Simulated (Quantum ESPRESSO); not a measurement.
# TiAs (Pm-3m) in Quantum ESPRESSO: settings compared, part 2 of 2

Quantum ESPRESSO 7.5.

### Step 3. Phonons, vdW-DF-cx

pw.in reads:

```
&CONTROL
  calculation = 'scf'
  prefix = 'pwscf'
  outdir = './tmp'
  pseudo_dir = './pseudo'
  tprnfor = .true.
  tstress = .true.
  disk_io = 'low'
/
&SYSTEM
  ibrav = 0
  nat = 2
  ntyp = 2
  ecutwfc = 45
  ecutrho = 360
  nbnd = 15
  input_dft = 'vdw-df-cx'
  occupations = 'smearing'
  smearing = 'mv'
  degauss = 0.01469973
/
&ELECTRONS
  conv_thr = 4d-10
  electron_maxstep = 120
  mixing_beta = 0.5
/
ATOMIC_SPECIES
Ti    47.8670 ti_pbe_v1.4.uspp.F.UPF
As    74.9216 as_pbe_v1.uspp.F.UPF
CELL_PARAMETERS angstrom
   3.1946100000    0.0000000000    0.0000000000
   0.0000000000    3.1946100000    0.0000000000
   0.0000000000    0.0000000000    3.1946100000
ATOMIC_POSITIONS angstrom
Ti     1.5973050000    1.5973050000    1.5973050000
As     0.0000000000    0.0000000000    0.0000000000
K_POINTS automatic
8 8 8 0 0 0
```

relax.in reads:

```
&CONTROL
  calculation = 'vc-relax'
  prefix = 'pwscf'
  outdir = './tmp'
  pseudo_dir = './pseudo'
  tprnfor = .true.
  tstress = .true.
  disk_io = 'low'
  nstep = 40
  forc_conv_thr = 0.0001
  etot_conv_thr = 1d-06
/
&SYSTEM
  ibrav = 0
  nat = 2
  ntyp = 2
  ecutwfc = 45
  ecutrho = 360
  nbnd = 15
  input_dft = 'vdw-df-cx'
  occupations = 'smearing'
  smearing = 'mv'
  degauss = 0.01469973
/
&ELECTRONS
  conv_thr = 4d-10
  electron_maxstep = 120
  mixing_beta = 0.5
/
&IONS
  ion_dynamics = 'bfgs'
/
&CELL
  cell_dynamics = 'bfgs'
  press = 0
  press_conv_thr = 0.2
/
ATOMIC_SPECIES
Ti    47.8670 ti_pbe_v1.4.uspp.F.UPF
As    74.9216 as_pbe_v1.uspp.F.UPF
CELL_PARAMETERS angstrom
   3.1946100000    0.0000000000    0.0000000000
   0.0000000000    3.1946100000    0.0000000000
   0.0000000000    0.0000000000    3.1946100000
ATOMIC_POSITIONS angstrom
Ti     1.5973050000    1.5973050000    1.5973050000
As     0.0000000000    0.0000000000    0.0000000000
K_POINTS automatic
8 8 8 0 0 0
```

scf2.in reads:

```
&CONTROL
  calculation = 'scf'
  prefix = 'pwscf'
  outdir = './tmp'
  pseudo_dir = './pseudo'
  tprnfor = .true.
  tstress = .true.
  disk_io = 'low'
/
&SYSTEM
  ibrav = 0
  nat = 2
  ntyp = 2
  ecutwfc = 45
  ecutrho = 360
  nbnd = 15
  input_dft = 'vdw-df-cx'
  occupations = 'smearing'
  smearing = 'mv'
  degauss = 0.01469973
/
&ELECTRONS
  conv_thr = 1d-13
  electron_maxstep = 120
  mixing_beta = 0.5
  startingpot = 'file'
  startingwfc = 'file'
/
ATOMIC_SPECIES
Ti    47.8670 ti_pbe_v1.4.uspp.F.UPF
As    74.9216 as_pbe_v1.uspp.F.UPF
CELL_PARAMETERS angstrom
   3.1638727547    0.0000000000    0.0000000000
   0.0000000000    3.1638727547    0.0000000000
   0.0000000000    0.0000000000    3.1638727547
ATOMIC_POSITIONS angstrom
Ti     1.5819363773    1.5819363773    1.5819363773
As     0.0000000000    0.0000000000    0.0000000000
K_POINTS automatic
8 8 8 0 0 0
```

ph.in reads:

```
phonons of TiAs
&INPUTPH
  prefix = 'pwscf'
  outdir = './tmp'
  tr2_ph = 1d-18
  fildyn = 'dyn'
  niter_ph = 90
  alpha_mix(1) = 0.4
/
0.0000000000 0.0000000000 0.0000000000
```

dynmat.in reads:

```
&INPUT
  fildyn = 'dyn'
  asr = 'crystal'
  filout = 'dynmat.disp'
  fileig = 'dynmat.eig'
/
```

Potentials or basis: GBRV 1.5 PBE.

Launch:

```bash
$ OMP_NUM_THREADS=1 pw.x -in pw.in > pw.out
$ OMP_NUM_THREADS=1 pw.x -in relax.in > relax.out
$ OMP_NUM_THREADS=1 pw.x -in scf2.in > scf2.out
$ OMP_NUM_THREADS=1 ph.x -in ph.in > ph.out
$ OMP_NUM_THREADS=1 dynmat.x -in dynmat.in > dynmat.out
```

pw.out:

```text
This program is part of the open-source Quantum ESPRESSO suite
     for quantum simulation of materials; please cite
         "P. Giannozzi et al., J. Phys.:Condens. Matter 21 395502 (2009);
         "P. Giannozzi et al., J. Phys.:Condens. Matter 29 465901 (2017);
         "P. Giannozzi et al., J. Chem. Phys. 152 154105 (2020);
     in publications or presentations arising from this work. More details at

     IMPORTANT: XC functional enforced from input :
     Exchange-correlation= VDW-DF-CX
                           (   1   4  27   0   1   0   0)
     Any further DFT definition will be discarded
     Please, verify this is what you really want

     Message from routine setup:
     using ibrav=0 with symmetry is DISCOURAGED, use correct ibrav instead

     G-vector sticks info
     --------------------
     sticks:   dense  smooth     PW     G-vecs:    dense   smooth      PW
     Sum        1041     517    177                25413     9045    1647

     Using Slab Decomposition

     bravais-lattice index     =            0
     lattice parameter (alat)  =       6.0369  a.u.
     unit-cell volume          =     220.0139 (a.u.)^3
     number of atoms/cell      =            2
     number of atomic types    =            2
     number of electrons       =        17.00
     number of Kohn-Sham states=           15
     kinetic-energy cutoff     =      45.0000  Ry
     charge density cutoff     =     360.0000  Ry
     scf convergence threshold =      4.0E-10
     mixing beta               =       0.5000
     number of iterations used =            8  plain     mixing
     Exchange-correlation= VDW-DF-CX
                           (   1   4  27   0   1   0   0)

     celldm(1)=   6.036938  celldm(2)=   0.000000  celldm(3)=   0.000000
     celldm(4)=   0.000000  celldm(5)=   0.000000  celldm(6)=   0.000000

     crystal axes: (cart. coord. in units of alat)
               a(1) = (   1.000000   0.000000   0.000000 )
               a(2) = (   0.000000   1.000000   0.000000 )
[... 105 lines left out ...]
     %   K. Berland et al., Rep. Prog. Phys. 78, 066501 (2015).             %
     %   D.C. Langreth et al., J. Phys.: Condens. Matter 21, 084203 (2009). %
     %                                                                      %
     % If you are calculating stress with vdW-DF, please also cite:         %
     %                                                                      %
     %   R. Sabatini et al., J. Phys.: Condens. Matter 24, 424209 (2012).   %
     %                                                                      %
     %%%%%%%%%%%%%%%%%%%%%%%%%%%%%%%%%%%%%%%%%%%%%%%%%%%%%%%%%%%%%%%%%%%%%%%%

     %%%%%%%%%%%%%%%%%%%%%%%%%%%%%%%%%%%%%%%%%%%%%%%%%%%%%%%%%%%%%%%%%%%%%%%%
     %                                                                      %
     %  vdW-DF NEWS:                                                        %
     %                                                                      %
     %  * vdW-DF3 is now available. DOI: 10.1021/acs.jctc.0c00471           %
     %    use with input_dft = 'vdW-DF3-opt1' or 'vdW-DF3-opt2'             %
     %                                                                      %
     %  * Unscreened and range-separated hybrid vdW-DF-cx functionals       %
     %    DOI: 10.1063/1.4986522 and 10.1088/1361-648X/ac2ad2               %
     %    use with input_dft = 'vdW-DF-cx0'    and 'vdW-DF-ahcx'            %
     %  * Unscreened and range-separated hybrid vdW-DF2-b86r functionals    %
     %    DOI: 10.1063/1.4986522 and DOI: 10.1103/PhysRevX.12.041003        %
     %    use with input_dft = 'vdW-DF2-br0' and 'vdW-DF2-ahbr'             %
     %                                                                      %
     %%%%%%%%%%%%%%%%%%%%%%%%%%%%%%%%%%%%%%%%%%%%%%%%%%%%%%%%%%%%%%%%%%%%%%%%

     Starting wfcs are   14 randomized atomic wfcs +    1 random wfcs

     Self-consistent Calculation

     iteration #  1     ecut=    45.00 Ry     beta= 0.50
     Davidson diagonalization with overlap
     ethr =  1.00E-02,  avg # of iterations =  4.5

     negative rho (up, down):  1.303E-03 0.000E+00
[... 130 lines left out ...]
     iteration # 16     ecut=    45.00 Ry     beta= 0.50
     Davidson diagonalization with overlap
     ethr =  7.03E-12,  avg # of iterations =  3.6

     negative rho (up, down):  5.765E-04 0.000E+00

     End of self-consistent calculation

          k = 0.0000 0.0000 0.0000 (  1141 PWs)   bands (ev):

   -44.2575 -20.4920 -20.4920 -20.4920  -0.8122  11.2564  11.2564  13.2637
    13.2637  13.2637  14.3626  14.3626  14.3626  18.0607  21.7861
[... 163 lines left out ...]
   -44.2182 -20.6130 -20.6130 -20.5880   3.6284   7.8080   7.8080   8.6374
    13.9698  15.0189  15.0189  15.2941  16.6489  17.3771  18.4903

          k =-0.5000-0.5000-0.5000 (  1088 PWs)   bands (ev):

   -44.2163 -20.6094 -20.6094 -20.6094   4.1274   7.7439   7.7439   7.7439
    15.3032  15.3032  15.7406  15.7406  17.4398  17.4398  17.4398

     the Fermi energy is    12.5109 ev

!    total energy              =    -159.29349095 Ry
     estimated scf accuracy    <          2.0E-11 Ry
     smearing contrib. (-TS)   =       0.00067580 Ry
     internal energy E=F+TS    =    -159.29416675 Ry

     The total energy is F=E-TS. E is the sum of the following terms:
     one-electron contribution =     -43.44172274 Ry
     hartree contribution      =      28.95422430 Ry
     xc contribution           =     -49.43785836 Ry
     ewald contribution        =     -95.36880995 Ry

     convergence has been achieved in  16 iterations

     negative rho (up, down):  5.765E-04 0.000E+00

     Forces acting on atoms (cartesian axes, Ry/au):

     atom    1 type  1   force =     0.00000000    0.00000000    0.00000000
     atom    2 type  2   force =     0.00000000    0.00000000    0.00000000

     Total force =     0.000000     Total SCF correction =     0.000000

     Computing stress (Cartesian axis) and pressure

     negative rho (up, down):  5.765E-04 0.000E+00
          total   stress  (Ry/bohr**3)                   (kbar)     P=      -35.26
  -0.00023968   0.00000000   0.00000000          -35.26        0.00        0.00
   0.00000000  -0.00023968   0.00000000            0.00      -35.26        0.00
   0.00000000   0.00000000  -0.00023968            0.00        0.00      -35.26

=------------------------------------------------------------------------------=
   JOB DONE.
=------------------------------------------------------------------------------=
```

relax.out:

```text
This program is part of the open-source Quantum ESPRESSO suite
     for quantum simulation of materials; please cite
         "P. Giannozzi et al., J. Phys.:Condens. Matter 21 395502 (2009);
         "P. Giannozzi et al., J. Phys.:Condens. Matter 29 465901 (2017);
         "P. Giannozzi et al., J. Chem. Phys. 152 154105 (2020);
[... 1928 lines left out ...]
   0.00000000  -0.00000001   0.00000000            0.00       -0.00        0.00
   0.00000000   0.00000000  -0.00000001            0.00        0.00       -0.00

=------------------------------------------------------------------------------=
   JOB DONE.
=------------------------------------------------------------------------------=
```

scf2.out:

```text
This program is part of the open-source Quantum ESPRESSO suite
     for quantum simulation of materials; please cite
         "P. Giannozzi et al., J. Phys.:Condens. Matter 21 395502 (2009);
         "P. Giannozzi et al., J. Phys.:Condens. Matter 29 465901 (2017);
         "P. Giannozzi et al., J. Chem. Phys. 152 154105 (2020);
[... 407 lines left out ...]
   0.00000000   0.00000004   0.00000000            0.00        0.01        0.00
   0.00000000   0.00000000   0.00000004            0.00        0.00        0.01

=------------------------------------------------------------------------------=
   JOB DONE.
=------------------------------------------------------------------------------=
```

It took 6.8 min on 1 thread of Arm Neoverse V2, shared host; peak memory 0.17 GiB.

What came out:

```yaml
Free_energy: -2167.3087 eV
Relaxed_volume: 15.84 Å³/atom
Relaxed_cell: a = 3.164 Å, b = 3.164 Å, c = 3.164 Å, α = 90.00°, β = 90.00°, γ = 90.00°
Space_group_after_relaxing_to_0.05_Å: Pm-3m (No. 221)
Pressure_after_relaxing: 0.0 GPa
Band_gap_on_the_k_mesh: none (metal or under the smearing width)
Highest_phonon_frequency_at_Γ: 190 cm⁻¹
```

The path:
| step | energy change (eV) | largest force (eV/Å) | pressure (GPa) | volume (Å³) |
| --- | --- | --- | --- | --- |
| 1 | 0.0000 | 0.0000 | -3.53 | 32.60 |
| 2 | -0.0090 | 0.0000 | -1.39 | 32.02 |
| 3 | -0.0105 | 0.0000 | 0.07 | 31.65 |
| 4 | -0.0105 | 0.0000 | 0.00 | 31.67 |

Final structure:
```
CELL_PARAMETERS angstrom
3.16387 0.00000 0.00000
0.00000 3.16387 0.00000
0.00000 0.00000 3.16387
ATOMIC_POSITIONS crystal
Ti 0.50000 0.50000 0.50000
As 0.00000 0.00000 0.00000
```

Phonon frequencies in cm⁻¹ (negative: imaginary):
```
              q point           frequencies
(0.000, 0.000, 0.000)  27 27 27 190 190 190
```

Optical modes at Γ, degenerate ones joined:
| cm⁻¹ | components | symmetry | active in |
| --- | --- | --- | --- |
| 190 | 3 | T1u | IR |

Caveat: the mesh is thin for the phonons of a metal; the potentials were made for another functional, which shifts forces and pressure; before the sum rule the acoustic modes lie tens of cm⁻¹ from zero, a sign that the density grid also shifts the optical modes.
